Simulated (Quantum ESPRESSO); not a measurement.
**HgS: equation of state with LDA**

The system is HgS.

```
Hg S
1.0
     4.14500    0.00000    0.00000
    -2.07250    3.58968    0.00000
     0.00000    0.00000    9.49600
Hg S
3 3
Direct
  0.28020 0.28020 0.00000
  0.00000 0.71980 0.33333
  0.71980 0.00000 0.66667
  0.51110 0.51110 0.50000
  0.00000 0.48890 0.83333
  0.48890 0.00000 0.16667
```

Measurements of this composition are mostly on another form, of space group No. 152.

```
Program                     : Quantum ESPRESSO 7.5
Task                        : equation of state
Functional                  : LDA
Potentials or basis         : GBRV 1.5 LDA
Cutoff                      : 612 eV
Density cutoff              : 4898 eV
k mesh                      : 8 × 8 × 3
Occupations                 : fermi-dirac, width 0.05 eV
Spin                        : no spin polarisation
Form of the LDA correlation : PZ81
Mixing beta                 : 0.5
Most SCF iterations         : 120
SCF threshold               : 1.2e-09 Ry
```

| Item | Value |
| --- | --- |
| Equilibrium volume | 23.03 Å³/atom |
| Bulk modulus at fixed shape and positions | 74 GPa |
| Pressure derivative of the bulk modulus | 5.0 |

Energy against volume, from the lowest point:
| volume (Å³/atom) | energy (meV/atom) |
| --- | --- |
| 22.136 | 8.55 |
| 22.607 | 1.80 |
| 23.078 | 0.00 |
| 23.549 | 2.59 |
| 24.020 | 9.02 |
| 24.491 | 18.89 |
| 24.962 | 31.79 |

All runs of the series together: 5.6 min on 2 threads of Intel(R) Xeon(R) Platinum 8488C (Sapphire Rapids) (shared host).

Caveat: the cell was scaled at fixed shape and fractional positions, which overstates the stiffness of a crystal with free parameters, most of all of layers and chains. The run has no spin-orbit coupling, so splittings on Hg are missing.
